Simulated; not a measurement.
## GaSb: checking dH/dP = V

Computed with DFT PBE, scalar-relativistic, plane waves, PAW. Settings: 420 eV cutoff, 12×12×6 k-mesh, Gaussian smearing of 0.10 eV, no spin polarisation.

Starting point, cell and atoms relaxed:

```
Ga Sb
1.0
     4.37980    0.00000    0.00000
    -2.18990    3.79302    0.00000
     0.00000    0.00000    7.21620
Ga Sb
2 2
Direct
  0.66667 0.33333 0.50035
  0.33333 0.66667 0.00035
  0.66667 0.33333 0.87455
  0.33333 0.66667 0.37455
```

Cell and atoms were relaxed at each target pressure within the start's symmetry (P6_3mc), at zero temperature; other phases can be more stable under pressure. H = E + PV with P the target; E is the free energy at the smearing used, whose derivative the pressure is, per atom and counted from zero pressure. The mesh named is that at zero pressure; some other pressures ran on another.

| P (GPa) | V (Å³/atom) | E − E0 (meV) | H − H0 (meV) |
| --- | --- | --- | --- |
| 0 | 29.970 | 0.0 | 0.0 |
| 2 | 28.782 | 7.0 | 366.3 |
| 5 | 27.374 | 37.1 | 891.3 |
| 10 | 25.663 | 115.6 | 1717.4 |
| 20 | 23.369 | 324.8 | 3242.0 |
| 40 | 20.618 | 823.6 | 5971.1 |

Task: Thermodynamics gives dH/dP = V along a relaxed path. Integrate V over P by the trapezoid rule and compare with the computed enthalpies.

Result: With 1 eV/Å³ = 160.22 GPa, each step adds the mean volume times ΔP / 160.22:
```csv
P (GPa),∫V dP (meV),H − H0 (meV),difference (meV)
2,366.7,366.3,0.4
5,892.4,891.3,1.1
10,1720.0,1717.4,2.6
20,3250.2,3242.0,8.3
40,5995.6,5971.1,24.6
```

V(P) curves upward, so the trapezoid rule runs high; integrating a smooth curve through the same points puts that excess at about 23.6 meV at 40 GPa, against the 24.6 meV found.

Task: At 40 GPa, how much of the enthalpy change is stored energy and how much is the PV term?

Result: E rises by 824 meV/atom and PV is 40 × 20.618 / 160.22 = 5147 meV/atom, so PV makes 86 % of ΔH. So between rival structures at high pressure a small difference in volume can outweigh the difference in energy: 1 % of this volume is worth 51.5 meV/atom at this pressure.

Task: What bulk modulus do the lowest pressures give?

Result: From the pressures that the runs reached, -2.02 GPa (31.547 Å³) and 1.98 GPa (28.782 Å³), B = −ΔP/Δln V = 4.00 / 0.0917 = 44 GPa, a mean over that range.

This wurtzite form isn't the usual stable structure of the compound.

Time and hardware: 11 of the runs behind this (inputs of 4 atoms) needed 28 s to 2.3 min of wall time each (median 74 s), on one thread of Intel Xeon Platinum 8488C (Sapphire Rapids). Of these: PBE cell relaxation, 2 min. Launch command: `dft run input.yaml --threads 1 --pin off --max-ram 2560MiB --backend cpu --events-out ev --progress --plain --runs-dir out`. The hosts were shared, so the times are rough. The program was a development build.
